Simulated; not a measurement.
Runs of the program on CsO2. The structure is tetragonal, space group I4/mmm (No. 139). The conventional cell has a = 4.477 Å, b = 4.477 Å, c = 7.350 Å, α = 90.00°, β = 90.00°, γ = 90.00°. Cs (site symmetry 4/mmm) is surrounded by 10 O at 3.08 to 3.22 Å. Around O (site symmetry 4mm) lie 1 O at 1.19 Å.

```csv
level,share of exact exchange,gap on the mesh (eV),pressure (GPa),largest force (eV/Å)
r2SCAN0 form with a typed share of exact exchange,0.5,none,3.5,6.70
r2SCAN0 form with a typed share of exact exchange,0.35,none,4.2,7.35
r2SCAN0,0.25,none,4.7,7.79
r2SCAN0 form with a typed share of exact exchange,0.15,none,(a),(b)
r2SCAN0 form with a typed share of exact exchange,0,none,6.1,8.92
```

Alike in all rows: task single point; potentials or basis built-in PAW; no spin polarisation; cell as given; k mesh 5 × 5 × 5; cutoff (eV) 500; smearing fermi-dirac 0.05 eV; the mesh is coarse, so values aren't converged.

Q: Fill in the values left out.

A: (a) 5.2; (b) 8.23.

Caveats: all runs use coarse meshes; an odd number of electrons without spin polarisation forces a metal; a magnetic or distorted state may lie lower; the PAW data sets come from PBE, with cores solved anew for the run's functional, which leaves a small shift of forces and pressure; the thresholds are loose for stress (some runs).

A k mesh can miss the band edges, and the runs leave out spin-orbit coupling on Cs.

A gap of «none» marks a metal or a gap under the smearing width.

Time and hardware: 5 timed runs behind this (inputs of 3 atoms) took 3.6 to 91 s of wall time each (median 76 s), on 2 threads of Arm Neoverse V1. For example: r2SCAN0 single point, 74 s. Launch command: `dft run input.yaml --threads 2 --pin off --max-ram 5632MiB --backend cpu --events-out ev --progress --plain --runs-dir out`. The hosts were shared, and the program was a development build.
